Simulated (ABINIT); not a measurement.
## TiAu: band structure with PBEsol

Crystal: TiAu.

```
Au Ti
1.0
     2.98648    0.00000    0.00000
    -1.49324    2.58636    0.00000
     0.00000    0.00000    4.55402
Au Ti
1 1
Direct
  0.33333 0.66667 0.50000
  0.00000 0.00000 0.00000
```

Measurements of this composition are mostly on another form, of space group No. 51.

```
Program             : ABINIT 10.8.3 (patched build)
Task                : band structure
Functional          : PBEsol
Potentials or basis : PseudoDojo NC SR PBEsol v0.4.1 standard
Cutoff              : 1143 eV
k mesh              : 10 × 10 × 6
Occupations         : fermi-dirac, width 0.05 eV
Spin                : no spin polarisation
```

The pressure is -7.4 GPa. The band gap on the k mesh is none (metal or under the smearing width) and the valence electrons inside the program's atomic spheres are Au 15.55; Ti 9.47.

Stress tensor (GPa, compression positive):
```
-7.21  0.00  0.00
 0.00 -7.21  0.00
 0.00  0.00 -7.78
```

Levels at the corners of the path, in eV from the Fermi level:
```
point  band 14  band 15  band 16  band 17  band 18  band 19
    Γ    -3.72    -0.94     0.07     0.82     0.82     2.20
    M    -2.24    -0.67    -0.43     0.63     2.23     3.12
    K    -0.22    -0.18    -0.08     1.10     1.59     3.01
    Γ    -3.72    -0.94     0.07     0.82     0.82     2.20
    A    -3.76    -3.76    -0.14     1.08     1.08     2.18
    L    -1.49    -1.22     0.49     0.79     1.36     2.60
    H    -0.61    -0.60    -0.27     0.34     2.09     4.11
    A    -3.76    -3.76    -0.14     1.08     1.08     2.18
```

Wall time 4 min on 1 thread of Arm Neoverse V1 (shared host), peak memory 0.15 GiB.

Caveat: spin-orbit coupling is left out, which moves the levels of the heavy elements.
